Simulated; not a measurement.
# How GdAl answers to pressure

```cif
data_structure
_symmetry_space_group_name_H-M 'P 1'
_symmetry_Int_Tables_number 1
_cell_length_a 3.6280
_cell_length_b 3.6280
_cell_length_c 3.6280
_cell_angle_alpha 90.000
_cell_angle_beta 90.000
_cell_angle_gamma 90.000
_cell_volume 47.75
loop_
_atom_site_label
_atom_site_type_symbol
_atom_site_fract_x
_atom_site_fract_y
_atom_site_fract_z
_atom_site_occupancy
Gd1 Gd 0.00000 0.00000 0.00000 1
Al1 Al 0.50000 0.50000 0.50000 1
```

The runs use the primitive cell with vectors (3.628, 0.000, 0.000), (0.000, 3.628, 0.000), (0.000, 0.000, 3.628) Å, to which the k mesh refers.

The cell is the one relaxed in the Materials Project (mp-12753), not relaxed further here; entries there can be hypothetical.

Where the f shell is localised, expect the real compound to differ from this run without U.

Other magnetic orders may lie lower; this is the state that the run reached.

Spin–orbit coupling is left out, though it moves levels of the heavy atoms by tenths of an eV or more.

Level of theory: DFT, r2SCAN, all-electron LAPW, scalar-relativistic.

Settings: a Γ-centred 10×10×10 k mesh, Fermi–Dirac smearing of 0.08 eV, basis error target 0.25 meV/atom, spin-polarised from start moments Gd1 7 μB.

The cell is scaled evenly with fractional coordinates held.

```
V/V(cell)  P (GPa)  cell moment (μB)
   0.9405     4.43             7.168
   0.9700     2.19             7.189
   1.0000     0.21             7.212
   1.0300    -1.50             7.237
```

**Question.** From the rows at 0.9700 and 1.0300, what is the bulk modulus at the cell's volume?

**Answer.** B = −ΔP/Δln V = −[(-1.50) − (2.19)]/0.06002 = 61.5 GPa.

In a magnetic metal the moment, and with it the modulus, depend on the k mesh by some per cent, and the slopes vary along the table.

**Question.** How does the moment scale with volume?

**Answer.** dln M/dln V = ln(7.237/7.189)/0.06002 = 0.11: expansion raises it.

**Question.** Predict the row at V/V(cell) = 1.0600. How far is a linear estimate of P off?

**Answer.** P = -2.97 GPa, moment 7.267 μB. The linear estimate P(cell) − B ln(V/V(cell)) = -3.37 GPa misses by 0.40 GPa, since the modulus falls on expansion.

Cost: 5 timed runs behind this (inputs of 2 atoms) took 61 to 79 s of wall time each (median 70 s), on one thread (processor not recorded). The program was a development build.
